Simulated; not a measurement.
A surface is cut from this relaxed crystal of ZrO₂:

```cif
data_structure
_symmetry_space_group_name_H-M 'P4_2/nmc:1'
_symmetry_Int_Tables_number 137
_cell_length_a 3.6015
_cell_length_b 3.6015
_cell_length_c 5.2281
_cell_angle_alpha 90.000
_cell_angle_beta 90.000
_cell_angle_gamma 90.000
_cell_volume 67.81
loop_
_atom_site_label
_atom_site_type_symbol
_atom_site_symmetry_multiplicity
_atom_site_Wyckoff_symbol
_atom_site_fract_x
_atom_site_fract_y
_atom_site_fract_z
_atom_site_occupancy
Zr1 Zr 2 a 0.00000 0.00000 0.00000 1
O1 O 4 d 0.00000 0.50000 0.19678 1
```

Miller indices refer to the conventional cell of P4_2/nmc (No. 137), a = 3.601 Å, b = 3.601 Å, c = 5.228 Å, α = 90.00°, β = 90.00°, γ = 90.00°. The bulk's gap is 4.60 eV.

The (100) slab of 7 planes, 10.8 Å thick with 15 Å of vacuum as cut; outer planes ZrO2 (top) and ZrO2 (bottom).

The calculation used DFT r2SCAN, scalar-relativistic, plane waves, PAW. Settings: cutoff 500 eV, Γ-centred mesh 7×5×1 on the computed 21-atom cell, Gaussian smearing of 0.05 eV; no spin polarisation. A dipole correction removes the field between periodic images along c.

Results for the relaxed slab:

```yaml
Surface_energy_mean_of_both_faces: 1.50 J/m²
Gap_of_the_slab_on_the_mesh: 3.82 eV
Bulk_valence_band_top_under_the_vacuum_level: 6.81 eV
Bulk_conduction_band_bottom_under_the_vacuum_level: 2.21 eV
```

Relaxation lowers the energy by 0.821 J/m² a face; the largest move is 0.518 Å.

```json
{"plane (bottom to top)": "1", "atoms": "ZrO2", "spacing to next, bulk (Å)": "1.801", "relaxed (Å)": "1.642", "change (%)": "-8.8", "rumpling (Å)": "0.339"}
{"plane (bottom to top)": "2", "atoms": "ZrO2", "spacing to next, bulk (Å)": "1.801", "relaxed (Å)": "1.998", "change (%)": "+11.0", "rumpling (Å)": "0.292"}
{"plane (bottom to top)": "3", "atoms": "ZrO2", "spacing to next, bulk (Å)": "1.801", "relaxed (Å)": "1.749", "change (%)": "-2.9", "rumpling (Å)": "0.172"}
{"plane (bottom to top)": "4", "atoms": "ZrO2", "spacing to next, bulk (Å)": "1.801", "relaxed (Å)": "1.749", "change (%)": "-2.9", "rumpling (Å)": "0.000"}
{"plane (bottom to top)": "5", "atoms": "ZrO2", "spacing to next, bulk (Å)": "1.801", "relaxed (Å)": "1.998", "change (%)": "+11.0", "rumpling (Å)": "0.172"}
{"plane (bottom to top)": "6", "atoms": "ZrO2", "spacing to next, bulk (Å)": "1.801", "relaxed (Å)": "1.642", "change (%)": "-8.8", "rumpling (Å)": "0.292"}
{"plane (bottom to top)": "7", "atoms": "ZrO2", "spacing to next, bulk (Å)": "", "relaxed (Å)": "", "change (%)": "", "rumpling (Å)": "0.339"}
```

The gap is read on a mesh, which can miss the band edges, so it can be too wide.

The reference crystal is a form of ZrO2, which isn't its usual structure.

Wall-clock times, where recorded: r2SCAN cell relaxation (6 atoms), 13 s on 2 threads of AMD EPYC 9R45 (Zen 5); r2SCAN single point (21 atoms), 69 s on 2 threads of Intel Xeon Platinum 8488C (Sapphire Rapids); r2SCAN relaxation (21 atoms), 9.3 min on 2 threads of Intel Xeon Platinum 8488C (Sapphire Rapids). Launch command: `dft run input.yaml --threads 2 --pin off --max-ram 5120MiB --backend cpu --events-out ev --progress --plain --runs-dir out`. Each time covers all that its run computed. The hosts were shared with other jobs. The program was a development build.
